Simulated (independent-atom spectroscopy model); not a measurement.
Rb₄CdBr₆: X-ray fluorescence

Material: Rb₄CdBr₆, density 3.823 g/cm³ (from a DFT-relaxed cell). Calculated with the Sherman equation for a thick sample under monochromatic light: primary fluorescence only, ideal detector. Only a fixed set of main lines is modelled (Kα, Kβ; from Sc Lℓ, Lη, Lα, Lβ1-4,6,15, Lγ1-3; from Gd Mα and Mβ, which are rough), and Siegbahn partners within 80 eV are merged at their weighted mean. Lines under 1 keV or 0.3 % are left out.

Conditions: 17.479 keV photons, incidence 45°, take-off 45° from the surface.

| energy (keV) | assignment | relative intensity | depth (μm) |
| --- | --- | --- | --- |
| 11.908 | Br Kα1,2 | 100.0 | 17 |
| 13.290 | Br Kβ1,3 | 16.7 | 18 |
| 13.375 | Rb Kα1,2 | 93.6 | 18 |
| 13.469 | Br Kβ2 | 1.3 | 18 |
| 14.958 | Rb Kβ1,3 | 10.3 | 13 |
| 15.185 | Rb Kβ2 | 1.2 | 13 |

The depth is the 1/e sampling depth of each line in this geometry.

Question: How do the shares of the listed intensity compare with the atomic fractions?

Answer: Br: 52.9 % of the intensity, 54.5 % of the atoms; Rb: 47.1 % of the intensity, 36.4 % of the atoms. Excitation, fluorescence yield and absorption in the matrix differ from line to line. No peak is listed for Cd (not excited, outside the range or under the cut).
